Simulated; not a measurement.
# W (Fm-3m): further runs

The runs below take W through single point, equation of state, with LDA.

All numbers are computed with an electronic-structure code; they aren't measurements. Logs are shortened: lines on timing, memory, paths and dates and some standing lists are left out, and cuts for length are marked.

## (1) The crystal as given

The structure is cubic, space group Fm-3m (No. 225). Conventional cell: a = 4.060 Å, b = 4.060 Å, c = 4.060 Å, α = 90.00°, β = 90.00°, γ = 90.00°. Around W (site symmetry m-3m) lie 12 W at 2.87 Å.

This isn't the form of W at room conditions, which is bcc.

## (2) Single point, LDA, 15.73 Å³/atom (volume scaled by 0.94)

The input, input.yaml:

```yaml
crystal:
  lattice:
    - [0.0, 1.9885598007, 1.9885598007]
    - [1.9885598007, 0.0, 1.9885598007]
    - [1.9885598007, 1.9885598007, 0.0]
  atoms:
    - { symbol: W, position: [0.0, 0.0, 0.0] }
kpoints:
  mp_grid: { grid: [11, 11, 11] }
scf:
  occupations: { method: fermi_dirac, width: 0.05 }
hamiltonian:
  xc: lda
  pseudopotentials: { kind: all_electron, lapw: { basis_error: 0.001 } }
output:
  forces: true
  stress: true
  eigenvalues: true
```

Potentials or basis: all-electron LAPW, scalar-relativistic.

Run with:

```console
dft run input.yaml --threads 1 --pin off --max-ram 3072MiB --backend cpu --events-out ev --progress --plain --runs-dir out
```

Output:

```text
Warning: RAYON_NUM_THREADS=1 ignored (pool sized by the plan → 1); use --threads N
LAPW: plane waves up to 8.374 Å⁻¹, error target 1.0e-3 eV per atom; small_component_spin mean_spin; W in spheres of 1.406 Å, 38 of its electrons in bands, Dirac shells [] (how accurate: hamiltonian.pseudopotentials.lapw.basis_error, Limitations)
Engine: dft, aarch64-unknown-linux-gnu
Pseudopotentials: kind: all_electron
Pseudopotential: W, LAPW, valence charge 38, lapw/all_electron/scalar/gaussian/W, Koelling and Harmon's equation, gaussian nucleus
Functional definition: SPW92
  exchange = slater_x
  correlation = pw_c
Crystal: 1 atoms, lattice volume = 15.727 Å³
Basis set: ecut = 267.1778389568402 eV, 169 PW (Γ), exchange–correlation at level 2
Bands: 23, of which v1, the nominal top of the filled ones, is band 19 counted from 1 (18 counted from 0)
Symmetry: 48 space group operations
Space group: Fm-3m (ITA 225), of the structure as read, at distance tolerance 2.5e-5 Å
k-points: 56 of 1331
Non-local potential: W, projectors of the file, none
Initial density: superposition of atomic densities (chi_scale 0.1, normalization cell)
Initial wavefunctions: plane waves of lowest kinetic energy (no species holds an atomic orbital)
Functional: x = slater, c = lda
iter 1 solved again at ethr=1.87e-4 eV; its pass at ethr=1.00e-1 eV (dr2=7.10e-2 eV) is discarded
SCF iter   1: F=—  HF=-438947.138501 eV  |F-HF|=—  |Δ(HF+E_count)|=         —  Δρ=2.99e-2  dr2=7.15e-2  ethr=1.87e-4  ⟨swp⟩=2.9  Hψ=8155  notcnv=0
preconditioner: auto → Kerker (q_TF=auto, 3.160 Å⁻¹)  [metal: Δε(μ)=0.069 eV  Ē_g=29.600 eV  σ=0.050 eV  W_gap=0.33  n_scr=14 (ndim 8)  ℏωp=47.7 eV  f_vac=0.000  D(μ)=0.87/eV (n_scr^D=14)]
SCF iter   2: F=—  HF=-438946.958829 eV  |F-HF|=—  |Δ(HF+E_count)|=   1.80e-1  Δρ=1.55e-2  dr2=2.34e-2  ethr=1.87e-4  ⟨swp⟩=2.0  Hψ=4033  notcnv=0
SCF iter   3: F=—  HF=-438946.941998 eV  |F-HF|=—  |Δ(HF+E_count)|=   1.68e-2  Δρ=9.94e-3  dr2=1.07e-2  ethr=6.16e-5  ⟨swp⟩=2.0  Hψ=3820  notcnv=0
SCF iter   4: F=—  HF=-438946.937864 eV  |F-HF|=—  |Δ(HF+E_count)|=         —  Δρ=5.40e-3  dr2=3.64e-3  ethr=2.82e-5  ⟨swp⟩=2.0  Hψ=3819  notcnv=0
the basis was enlarged: its passes take 452.0 KiB over the memory plan, 1 of 1 planned eigensolver slots
iter 5 solved again at ethr=7.00e-7 eV; its pass at ethr=9.57e-6 eV (dr2=2.66e-4 eV) is discarded
SCF iter   5: F=—  HF=-438946.937608 eV  |F-HF|=—  |Δ(HF+E_count)|=   2.56e-4  Δρ=1.33e-3  dr2=2.65e-4  ethr=7.00e-7  ⟨swp⟩=2.0  Hψ=6465  notcnv=0
SCF iter   6: F=—  HF=-438946.937614 eV  |F-HF|=—  |Δ(HF+E_count)|=   6.02e-6  Δρ=3.22e-4  dr2=1.41e-5  ethr=6.99e-7  ⟨swp⟩=2.0  Hψ=3820  notcnv=0
SCF iter   7: F=—  HF=-438946.937613 eV  |F-HF|=—  |Δ(HF+E_count)|=   7.06e-7  Δρ=8.66e-5  dr2=1.26e-6  ethr=3.72e-8  ⟨swp⟩=2.0  Hψ=3820  notcnv=0
SCF iter   8: F=-438946.937613 eV  HF=-438946.937613 eV  |F-HF|=1.36e-8  |Δ(HF+E_count)|=   2.18e-7  Δρ=2.08e-5  dr2=5.55e-8  ethr=3.32e-9  ⟨swp⟩=2.0  Hψ=3820  notcnv=0
SCF 1 converged in 8 iterations: F = -438946.937613 eV  dr2 = 5.55e-8
SCF converged after 8 iterations
Free energy (F): -438946.937613 eV
Harris-Foulkes:  -438946.937613 eV  (|F-HF|=1.36e-8)
Internal energy: -438946.929019 eV  (E = F + TS)
E sigma→0 (E₀):  -438946.933316 eV
Entropy (-TS):   -0.008594 eV (-8.594 meV/atom)
Fermi energy:    28.515061 eV
--- Per-component energies (eV) ---
  E_band       = -2012.614770
  E_kinetic    = 491467.727061
  E_xc         = -8576.622923
  E_electrostatic = -921838.033157  (all electrons and nuclei)
  E_smearing   = -0.008594  (= −TS)
  E_closure    = 0.000000  (closes the sum)
  E_atoms      = -438934.780873  (free atoms, spherical and without spin; not in F)
  Σ components = -438946.937613   (vs F -438946.937613, Δ=0.00e0)
  Basis errors (estimates in eV, not in F): energy 2.3e-4 per atom: plane waves 1.9e-4 (9.5e-5 summed), levels above the bands 6.3e-109, relativity 1.1e-8, radial functions 4.3e-5, core shells 1.1e-6; eigenvalues (radial functions only) 4.1e-6; not estimated: angular momenta, meshes, grids; target (lapw.basis_error) 1.0e-3; muffin-tin radii W 1.406 Å
--- Forces (eV/Å), atoms counted from 1 ---
  atom   1  W      0.00000000     0.00000000    -0.00000000
  max |Σ_I F_I| component: 9.45e-32 eV/Å
--- Stress (GPa, compression-positive) ---
       -0.157657       0.000000       0.000000
        0.000000      -0.157657       0.000000
        0.000000       0.000000      -0.157657
  P = ⅓ Tr σ = -0.1577 GPa (-1.577 kbar)
--- Band table (eV; the first three rows and the last of 56) ---
  k-point 0: bands = ["-203.5235", "-203.5235", "-203.4999", "-203.4999", "-203.4999", "-44.9520", "-8.5441", "-8.5441", "-8.5441", "0.8648", "0.8648", "0.8648", "0.8775", "0.9218", "0.9218", "0.9218", "19.4147", "27.9228", "27.9228", "27.9228", "31.2033", "31.2033", "41.5263"]
  k-point 1: bands = ["-203.5235", "-203.5235", "-203.4999", "-203.4999", "-203.4999", "-44.9418", "-8.6575", "-8.5584", "-8.5584", "0.8642", "0.8668", "0.8668", "0.8803", "0.9181", "0.9181", "0.9220", "19.7938", "27.6478", "28.0953", "28.0953", "31.0507", "31.0507", "42.2600"]
  k-point 2: bands = ["-203.5235", "-203.5235", "-203.4999", "-203.4999", "-203.4999", "-44.9143", "-8.9544", "-8.5966", "-8.5966", "0.8621", "0.8718", "0.8718", "0.8882", "0.9086", "0.9086", "0.9224", "20.8029", "27.1198", "28.3966", "28.3966", "30.9298", "30.9298", "42.9581"]
  k-point 55: bands = ["-203.5235", "-203.5234", "-203.4999", "-203.4999", "-203.4999", "-44.7808", "-9.4586", "-9.3875", "-9.0139", "0.8778", "0.8785", "0.8831", "0.8841", "0.8873", "0.8907", "0.9236", "24.6594", "25.9810", "26.9750", "30.0365", "34.3334", "38.1769", "39.9140"]
```

Wall time 6.8 s (1 thread of Arm Neoverse V2, shared host); peak memory 0.26 GiB.

What came out:

```
Free energy            : -438946.9376 eV
Pressure               : -0.2 GPa
Band gap on the k mesh : none (metal or under the smearing width)
```

## (3) Single point, LDA, 16.06 Å³/atom (volume scaled by 0.96)

input.yaml: that of step 2 with these lines changed.

```diff
@@ -2,5 +2,5 @@
   lattice:
-    - [0.0, 1.9885598007, 1.9885598007]
-    - [1.9885598007, 0.0, 1.9885598007]
-    - [1.9885598007, 1.9885598007, 0.0]
+    - [0.0, 2.0025642044, 2.0025642044]
+    - [2.0025642044, 0.0, 2.0025642044]
+    - [2.0025642044, 2.0025642044, 0.0]
   atoms:
```

Potentials or basis: all-electron LAPW, scalar-relativistic.

Run with:

```console
dft run input.yaml --threads 1 --pin off --max-ram 3072MiB --backend cpu --events-out ev --progress --plain --runs-dir out
```

Run time: 7.2 s. Hardware: 1 thread of Arm Neoverse V2, shared host; peak memory 0.26 GiB.

Results (log left out):

* Free energy: -438946.9304 eV
* Pressure: -6.6 GPa
* Band gap on the k mesh: none (metal or under the smearing width)

## (4) Single point, LDA, 16.40 Å³/atom (volume scaled by 0.98)

input.yaml: that of step 3 with these lines changed.

```diff
@@ -2,5 +2,5 @@
   lattice:
-    - [0.0, 2.0025642044, 2.0025642044]
-    - [2.0025642044, 0.0, 2.0025642044]
-    - [2.0025642044, 2.0025642044, 0.0]
+    - [0.0, 2.0163754284, 2.0163754284]
+    - [2.0163754284, 0.0, 2.0163754284]
+    - [2.0163754284, 2.0163754284, 0.0]
   atoms:
```

Run with:

```console
dft run input.yaml --threads 1 --pin off --max-ram 3072MiB --backend cpu --events-out ev --progress --plain --runs-dir out
```

Wall time 6.8 s (1 thread of Arm Neoverse V2, shared host); peak memory 0.26 GiB.

It converged, with:

| Quantity | Value |
| --- | --- |
| Free energy | -438946.9105 eV |
| Pressure | -12.4 GPa |
| Band gap on the k mesh | none (metal or under the smearing width) |

## (5) Single point, LDA, 16.73 Å³/atom

input.yaml: that of step 4 with these lines changed.

```diff
@@ -2,5 +2,5 @@
   lattice:
-    - [0.0, 2.0163754284, 2.0163754284]
-    - [2.0163754284, 0.0, 2.0163754284]
-    - [2.0163754284, 2.0163754284, 0.0]
+    - [0.0, 2.03, 2.03]
+    - [2.03, 0.0, 2.03]
+    - [2.03, 2.03, 0.0]
   atoms:
```

Run with:

```console
dft run input.yaml --threads 1 --pin off --max-ram 3072MiB --backend cpu --events-out ev --progress --plain --runs-dir out
```

It took 6.8 s on 1 thread of Arm Neoverse V2, shared host; peak memory 0.26 GiB.

The run converged. Its results:

- Free energy: -438946.8791 eV
- Pressure: -17.6 GPa
- Band gap on the k mesh: none (metal or under the smearing width)

## (6) Single point, LDA, 17.07 Å³/atom (volume scaled by 1.02)

input.yaml: that of step 5 with these lines changed.

```diff
@@ -2,5 +2,5 @@
   lattice:
-    - [0.0, 2.03, 2.03]
-    - [2.03, 0.0, 2.03]
-    - [2.03, 2.03, 0.0]
+    - [0.0, 2.0434441004, 2.0434441004]
+    - [2.0434441004, 0.0, 2.0434441004]
+    - [2.0434441004, 2.0434441004, 0.0]
   atoms:
```

Potentials or basis: all-electron LAPW, scalar-relativistic.

Run with:

```console
dft run input.yaml --threads 1 --pin off --max-ram 3072MiB --backend cpu --events-out ev --progress --plain --runs-dir out
```

It took 6.8 s on 1 thread of Arm Neoverse V2, shared host; peak memory 0.26 GiB.

The run converged. Its results:

| Quantity | Value |
| --- | --- |
| Free energy | -438946.8375 eV |
| Pressure | -22.2 GPa |
| Band gap on the k mesh | none (metal or under the smearing width) |

## (7) Single point, LDA, 17.40 Å³/atom (volume scaled by 1.04)

input.yaml: that of step 6 with these lines changed.

```diff
@@ -2,5 +2,5 @@
   lattice:
-    - [0.0, 2.0434441004, 2.0434441004]
-    - [2.0434441004, 0.0, 2.0434441004]
-    - [2.0434441004, 2.0434441004, 0.0]
+    - [0.0, 2.0567135898, 2.0567135898]
+    - [2.0567135898, 0.0, 2.0567135898]
+    - [2.0567135898, 2.0567135898, 0.0]
   atoms:
```

Run with:

```console
dft run input.yaml --threads 1 --pin off --max-ram 3072MiB --backend cpu --events-out ev --progress --plain --runs-dir out
```

It took 6.7 s on 1 thread of Arm Neoverse V2, shared host; peak memory 0.26 GiB.

The run converged. Its results:

```yaml
Free_energy: -438946.7866 eV
Pressure: -26.4 GPa
Band_gap_on_the_k_mesh: none (metal or under the smearing width)
```

## (8) Single point, LDA, 17.73 Å³/atom (volume scaled by 1.06)

input.yaml: that of step 7 with these lines changed.

```diff
@@ -2,5 +2,5 @@
   lattice:
-    - [0.0, 2.0567135898, 2.0567135898]
-    - [2.0567135898, 0.0, 2.0567135898]
-    - [2.0567135898, 2.0567135898, 0.0]
+    - [0.0, 2.0698140295, 2.0698140295]
+    - [2.0698140295, 0.0, 2.0698140295]
+    - [2.0698140295, 2.0698140295, 0.0]
   atoms:
```

Run with:

```console
dft run input.yaml --threads 1 --pin off --max-ram 3072MiB --backend cpu --events-out ev --progress --plain --runs-dir out
```

Wall time 6.9 s (1 thread of Arm Neoverse V2, shared host); peak memory 0.26 GiB.

Results (log left out):

- Free energy: -438946.7277 eV
- Pressure: -30.0 GPa
- Band gap on the k mesh: none (metal or under the smearing width)

## (9) Equation of state, LDA

Potentials or basis: all-electron LAPW, scalar-relativistic.

No new run: the results of the series are fitted here.

Results:

```yaml
Equilibrium_volume: "15.72 Å³/atom (rough: see the caveat)"
Bulk_modulus: 323 GPa (rough)
```

Energy against volume, from the lowest point:
| volume (Å³/atom) | energy (meV/atom) |
| --- | --- |
| 15.727 | 0.00 |
| 16.062 | 7.17 |
| 16.396 | 27.10 |
| 16.731 | 58.50 |
| 17.065 | 100.16 |
| 17.400 | 150.97 |
| 17.735 | 209.92 |

Caveat: the minimum lies near or beyond the end of the volumes run. Spin-orbit coupling is left out, which matters for the levels of W.
